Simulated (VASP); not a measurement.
# LaH3: single point with PBE

Crystal: LaH3.

```
CELL_PARAMETERS angstrom
0.00000 2.78648 2.78648
2.78648 0.00000 2.78648
2.78648 2.78648 0.00000
ATOMIC_POSITIONS crystal
La 0.00000 0.00000 0.00000
H 0.25000 0.25000 0.25000
H 0.75000 0.75000 0.75000
H 0.50000 0.50000 0.50000
```

The cell comes from a database or a generator and needn't be the stable form of this composition.

```yaml
Program: VASP 6.6.1
Task: single point
Functional: PBE
Potentials_or_basis: VASP PAW PBE potentials, release 64 (La_GW, H_GW)
Cutoff: 450 eV
k_mesh: 4 × 4 × 4
Occupations: gaussian, width 0.02 eV
Spin: no spin polarisation
Further_INCAR_settings: ALGO = Normal; EDIFF = 1e-06
```

```
Pressure               : -0.9 GPa
Band gap on the k mesh : none (metal or under the smearing width)
```

Levels at points of the mesh, in eV from the Fermi level:
| k point | band 4 | band 5 | band 6 | band 7 | band 8 | band 9 | band 10 | band 11 |
| --- | --- | --- | --- | --- | --- | --- | --- | --- |
| (0.00, 0.00, 0.00) | -16.81 | -8.22 | -3.22 | 0.17 | 0.17 | 0.17 | 0.18 | 1.00 |
| (0.50, 0.00, 0.00) | -16.94 | -6.22 | -4.25 | -2.39 | 0.02 | 0.02 | 1.09 | 1.09 |
| (0.50, 0.50, 0.00) | -17.16 | -5.81 | -5.61 | -3.32 | 1.08 | 1.08 | 1.19 | 1.40 |

Run time: 7.2 s on 1 thread of Intel(R) Xeon(R) 6975P-C (Granite Rapids) (shared host), peak memory 0.16 GiB.

Caveat: the k mesh is coarse (spacing up to 0.49 Å⁻¹), so the values aren't converged. Spin-orbit coupling is left out, which matters for the levels of La.
